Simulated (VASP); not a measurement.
# CsBr (Fm-3m) in VASP: settings compared

The runs below take CsBr through single point, with PBE, PBEsol.

Everything below comes from runs of VASP 6.6.1. Logs are shortened: lines on timing, memory, paths and dates and some standing lists are left out, and cuts for length are marked.

**1. Starting point**

The structure is cubic, space group Fm-3m (No. 225). Conventional cell: a = 7.322 Å, b = 7.322 Å, c = 7.322 Å, α = 90.00°, β = 90.00°, γ = 90.00°. Cs (site symmetry m-3m) has 6 Br at 3.66 Å as nearest neighbours. Br (site symmetry m-3m) is surrounded by 6 Cs at 3.66 Å.

The cell comes from a database or a generator and needn't be the stable form of this composition.

**2. Single point, PBE**

run.py reads:

```python
from ase.calculators.vasp import Vasp
from ase.dft.bandgap import bandgap
from ase.io import read

atoms = read('CsBr.xyz')
calc = Vasp(
    directory='calc',
    xc='pbe',
    pp='PBE',
    setups='minimal',
    prec='Accurate',
    encut=500,
    ediff=1e-06,
    ismear=0,
    sigma=0.1,
    lreal=False,
    lasph=True,
    nelm=60,
    algo='Fast',
    isif=2,
    lwave=False,
    lcharg=True,
    lelf=True,
    lvhar=True,
    kpts=[6, 6, 6],
    gamma=True,
)
atoms.calc = calc

print('energy (eV):', atoms.get_potential_energy())
print('free energy (eV):', atoms.get_potential_energy(force_consistent=True))
print('forces (eV/A):')
print(atoms.get_forces())
print('stress (eV/A^3, Voigt):', atoms.get_stress())
print('Fermi level (eV):', calc.get_fermi_level())
gap, top, bottom = bandgap(calc)
print('band gap (eV):', gap, 'from (spin, k, band)', top, 'to', bottom)
```

CsBr.xyz reads:

```xyz
2
Lattice="0.0000000000 3.6610350593 3.6610350593 3.6610350593 0.0000000000 3.6610350593 3.6610350593 3.6610350593 0.0000000000" Properties=species:S:1:pos:R:3 pbc="T T T"
Cs     0.0000000000      0.0000000000      0.0000000000
Br     3.6610350593      3.6610350593      3.6610350593
```

Potentials or basis: VASP PAW PBE potentials, release 64 (Cs_sv, Br).

Command:

```
$ python run.py
```

The program printed:

```text
energy (eV): -6.10176623
free energy (eV): -6.10176623
forces (eV/A):
[[ 0.  0.  0.]
 [-0. -0. -0.]]
stress (eV/A^3, Voigt): [-0.0021261 -0.0021261 -0.0021261  0.        -0.         0.       ]
Fermi level (eV): -1.13928762
band gap (eV): 4.3303 from (spin, k, band) (0, np.int64(0), np.int64(7)) to (0, np.int64(0), np.int64(8))
```

OUTCAR:

```text
ENCUT = 500.000000
   EDIFF = 1.00e-06
   GGA = PE
   PREC = Accurate
   ISIF = 2
   ISMEAR = 0
   NELM = 60
   LASPH = .TRUE.
   LREAL = .FALSE.

 ion  position               nearest neighbor table
   1  0.000  0.000  0.000-
   2  0.500  0.500  0.500-

  LATTYP: Found a face centered cubic cell.
 ALAT       =     7.3220701186

  Lattice vectors:

 A1 = (   0.0000000000,   3.6610350593,   3.6610350593)
 A2 = (   3.6610350593,   0.0000000000,   3.6610350593)
 A3 = (   3.6610350593,   3.6610350593,   0.0000000000)

Analysis of symmetry for initial positions (statically):
=====================================================================
 Subroutine PRICEL returns:
 Original cell was already a primitive cell.

 Routine SETGRP: Setting up the symmetry group for a
 face centered cubic supercell.

 Subroutine GETGRP returns: Found 48 space group operations
 (whereof 48 operations were pure point group operations)
 out of a pool of 48 trial point group operations.

The static configuration has the point symmetry O_h .

Analysis of symmetry for dynamics (positions and initial velocities):
=====================================================================
 Subroutine PRICEL returns:
 Original cell was already a primitive cell.

 Routine SETGRP: Setting up the symmetry group for a
 face centered cubic supercell.

 Subroutine GETGRP returns: Found 48 space group operations
 (whereof 48 operations were pure point group operations)
 out of a pool of 48 trial point group operations.

The dynamic configuration has the point symmetry O_h .

 Subroutine INISYM returns: Found 48 space group operations
 (whereof 48 operations are pure point group operations),
 and found     1 'primitive' translations

----------------------------------------------------------------------------------------

                                     Primitive cell

  volume of cell :      98.1390

  direct lattice vectors                    reciprocal lattice vectors
     0.000000000  3.661035059  3.661035059    -0.136573398  0.136573398  0.136573398
     3.661035059  0.000000000  3.661035059     0.136573398 -0.136573398  0.136573398
     3.661035059  3.661035059  0.000000000     0.136573398  0.136573398 -0.136573398

  length of vectors
     5.177485433  5.177485433  5.177485433     0.236552065  0.236552065  0.236552065

  position of ions in fractional coordinates (direct lattice)
     0.000000000  0.000000000  0.000000000
     0.500000000  0.500000000  0.500000000

  ion indices of the primitive-cell ions
   primitive index   ion index
                 1           1
                 2           2

----------------------------------------------------------------------------------------

 KPOINTS: KPOINTS created by Atomic Simulation Env

Automatic generation of k-mesh.
 Grid dimensions read from file:
 generate k-points for:    6    6    6

 Generating k-lattice:

  Cartesian coordinates                     Fractional coordinates (reciprocal lattice)
[... 31 lines left out ...]
 -0.333333  0.333333  0.166667     24.000000
 -0.333333  0.500000  0.166667     12.000000
   k-points           NKPTS =     16   k-points in BZ     NKDIM =     16   number of bands    NBANDS=     12
   number of dos      NEDOS =    301   number of ions     NIONS =      2
   total plane-waves  NPLWV =  64000
   dimension x,y,z NGX =    40 NGY =   40 NGZ =   40
   dimension x,y,z NGXF=    80 NGYF=   80 NGZF=   80
   ions per type =               1   1
   NGX,Y,Z   is equivalent  to a cutoff of  12.84, 12.84, 12.84 a.u.
   NGXF,Y,Z  is equivalent  to a cutoff of  25.69, 25.69, 25.69 a.u.
 SYSTEM =  unknown system
   PREC   = accura    normal or accurate (medium, high low for compatibility)
   ISTART =      0    job   : 0-new  1-cont  2-samecut
   ICHARG =      2    charge: 1-file 2-atom 10-const
   ISPIN  =      1    spin polarized calculation?
   LNONCOLLINEAR =      F non collinear calculations
   LSORBIT =      F    spin-orbit coupling
   LASPH  =      T    aspherical Exc in radial PAW
   ENCUT  =  500.0 eV  36.75 Ry    6.06 a.u.   9.44  9.44  9.44*2*pi/ulx,y,z
   NELM   =     60;   NELMIN=  2; NELMDL= -5     # of ELM steps
   EDIFF  = 0.1E-05   stopping-criterion for ELM
   LREAL  =      F    real-space projection
   EDIFFG = 0.1E-04   stopping-criterion for IOM
   NSW    =      0    number of steps for IOM
   IBRION =     -1    ionic relax: 0-MD 1-quasi-New 2-CG
   NFREE  =      0    steps in history (QN), initial steepest desc. (CG)
   ISIF   =      2    stress and relaxation
   ISYM   =      2    0-nonsym 1-usesym 2-fastsym
   POTIM  = 0.5000    time-step for ionic-motion
   TEBEG  =    0.0;   TEEND  =   0.0 temperature during run
   PSTRESS=    0.0 pullay stress
   NELECT =      16.0000    total number of electrons
   NUPDOWN=      -1.0000    fix difference up-down
   EMIN   =  10.00;   EMAX   =-10.00  energy-range for DOS
   EFERMI =   0.00;   METHOD = LEGACY
   ISMEAR =     0;   SIGMA  =   0.10  broadening in eV -4-tet -1-fermi 0-gaus
   EFERMI_NEDOS =   21; number of points for ismear=-14 and -15
   IALGO  =     68    algorithm
   IMIX   =      4    mixing-type and parameters
     AMIX     =   0.40;   BMIX     =  1.00
     AMIX_MAG =   1.60;   BMIX_MAG =  1.00
  volume/ion in A,a.u.               =      49.07       331.14
  Fermi-wavevector in a.u.,A,eV,Ry     =   0.894336  1.690051 10.882453  0.799838
  Thomas-Fermi vector in A             =   2.016529
   LORBIT       =      0    0 simple, 1 ext, 2 COOP (PROOUT), +10 PAW based schemes
   GGA     = PE    functional components
   LHFCALC =     F    Hartree Fock is set to
   AEXX    =    0.0000 exact exchange contribution
   IVDW    =     0    specifies the selected vdW correction
   LEPSILON=     F    determine dielectric tensor
   LRPA    =     F    only Hartree local field effects (RPA)
 non-spin polarized calculation
 RMM-DIIS sequential band-by-band and
 Gauss-broadening in eV      SIGMA  =   0.10
  energy-cutoff  :      500.00
  volume of cell :       98.14
 maximum number of plane-waves:      2523
 NGX is ok and might be reduce to    40
   NGX = 19   NGY = 19   NGZ = 19

 number of electron      15.9999997 magnetization

 Free energy of the ion-electron system (eV)
  ---------------------------------------------------
  ext. energy  EPLUGINS =         0.00000000
  ---------------------------------------------------
  free energy    TOTEN  =        -6.10176623 eV

  energy without entropy =       -6.10176623  energy(sigma->0) =       -6.10176623

 E-fermi :  -1.1393     XC(G=0):  -6.9942

 val. band max:       -1.6038653531   @ k =   0.0000   0.0000   0.0000
 cond. band min:       2.7264199209   @ k =   0.0000   0.0000   0.0000
 fundamental gap:      4.3302852740
 Fermi energy:        -1.1392876212

 k-point     1 :       0.0000    0.0000    0.0000
  band No.  band energies     occupation
      1     -20.9883      2.00000
      2     -13.6315      2.00000
      3      -7.7504      2.00000
      4      -7.7504      2.00000
      5      -7.7504      2.00000
      6      -1.6039      2.00000
      7      -1.6039      2.00000
      8      -1.6039      2.00000
      9       2.7264      0.00000
     10       4.8588      0.00000
     11       4.8588      0.00000
     12       4.8588      0.00000
[... 211 lines left out ...]
 k-point    16 :      -0.3333    0.5000    0.1667
  band No.  band energies     occupation
      1     -20.9642      2.00000
      2     -13.6353      2.00000
      3      -7.9922      2.00000
      4      -7.9069      2.00000
      5      -7.7886      2.00000
      6      -1.9155      2.00000
      7      -1.7209      2.00000
      8      -1.6767      2.00000
      9       4.0987      0.00000
     10       5.6018      0.00000
     11       5.6234      0.00000
     12       6.6917      0.00000

------------------------ aborting loop because EDIFF is reached ----------------------------------------

  FORCE on cell =-STRESS in cart. coord.  units (eV):
  Direction    XX          YY          ZZ          XY          YZ          ZX
  --------------------------------------------------------------------------------------
  -------------------------------------------------------------------------------------
  Total        0.2086536      0.2086536      0.2086536     -0.0000000      0.0000000      0.0000000
  in kB        3.4063938      3.4063938      3.4063938     -0.0000000      0.0000000      0.0000000
  external PRESSURE =       3.4063938 kB  Pullay stress =       0.0000000 kB

 VOLUME and BASIS-vectors are now :
 -----------------------------------------------------------------------------
  energy-cutoff  :      500.00
  volume of cell :       98.14
      direct lattice vectors                 reciprocal lattice vectors
     0.000000000  3.661035059  3.661035059    -0.136573398  0.136573398  0.136573398
     3.661035059  0.000000000  3.661035059     0.136573398 -0.136573398  0.136573398
     3.661035059  3.661035059  0.000000000     0.136573398  0.136573398 -0.136573398

 POSITION                                       TOTAL-FORCE (eV/Angst)
 -----------------------------------------------------------------------------------
      0.00000      0.00000      0.00000         0.000000      0.000000      0.000000
      3.66104      3.66104      3.66104        -0.000000     -0.000000     -0.000000
 -----------------------------------------------------------------------------------
    total drift:                                0.000000     -0.000000      0.000000

  FREE ENERGIE OF THE ION-ELECTRON SYSTEM (eV)
  ---------------------------------------------------
  free  energy   TOTEN  =        -6.1017662349 eV

  energy  without entropy=       -6.1017662349  energy(sigma->0) =       -6.10176623
```

INCAR:

```text
ENCUT = 500.000000
SIGMA = 0.100000
EDIFF = 1.00e-06
ALGO = Fast
GGA = PE
PREC = Accurate
ISIF = 2
ISMEAR = 0
NELM = 60
LASPH = .TRUE.
LCHARG = .TRUE.
LELF = .TRUE.
LVHAR = .TRUE.
LWAVE = .FALSE.
LREAL = .FALSE.
```

Wall time 60 s (1 thread of Intel Xeon Platinum 8175M at 2.50GHz (Skylake/Cascade Lake), shared host); peak memory 0.23 GiB.

What came out:

| Property | Result |
| --- | --- |
| Free energy | -6.1018 eV |
| Pressure | 0.3 GPa |
| Band gap on the k mesh | 4.33 eV, direct |

Levels at points of the mesh, in eV from the valence-band top:
```tsv
k point	band 6	band 7	band 8	band 9	band 10	band 11
(0.00, 0.00, 0.00)	0.00	0.00	0.00	4.33	6.46	6.46
(0.50, 0.00, 0.00)	-0.69	-0.34	-0.34	6.71	6.90	8.15
(0.50, 0.50, 0.00)	-0.12	-0.03	-0.03	5.09	6.66	8.12
```

Caveat: spin-orbit coupling is left out, which moves the levels of the heavy elements.

(Part 1 of 2 ends here.)
